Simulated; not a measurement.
EuS: the effect of functional

EuS:

```xyz
2
Lattice="0.0000 2.9585 2.9585 2.9585 0.0000 2.9585 2.9585 2.9585 0.0000" Properties=species:S:1:pos:R:3 pbc="T T T"
Eu    0.0000    0.0000    0.0000
S     2.9585    2.9585    2.9585
```

The cell isn't the ideal one: volume scaled by 0.98.

Alike in all runs:

* Program: an electronic-structure code
* Task: single point
* Potentials or basis: all-electron LAPW, scalar-relativistic
* Cutoff: 209 eV (chosen from the basis error)
* Basis error allowed: 0.001 eV/atom
* k mesh: 8 × 8 × 8
* Occupations: fermi-dirac, width 0.05 eV
* Spin: collinear spin, ferromagnetic start
* Starting moments: [7.0, 0.0] μB

```tsv
functional	pressure (GPa)	moment (μB)
LDA	-6.6	6.96
PBEsol	-4.6	6.97
r2SCAN	?	?
```

Problem. What does the run with functional r2SCAN give?

Solution. Pressure -1.0 GPa; moment 6.99 μB.

Caveats: an open f shell can end in a state above the lowest; a cell with one magnetic atom can't hold antiferromagnetic order, which such compounds often take.

Wall time of the runs with 2 atoms in the input: LDA single point, 8.6 s; PBEsol single point, 10 s; r2SCAN single point, 20 s. They ran on 2 threads of Intel Xeon Platinum 8488C (Sapphire Rapids). This isn't a like-for-like benchmark. The hosts were shared, and the program was a development build.
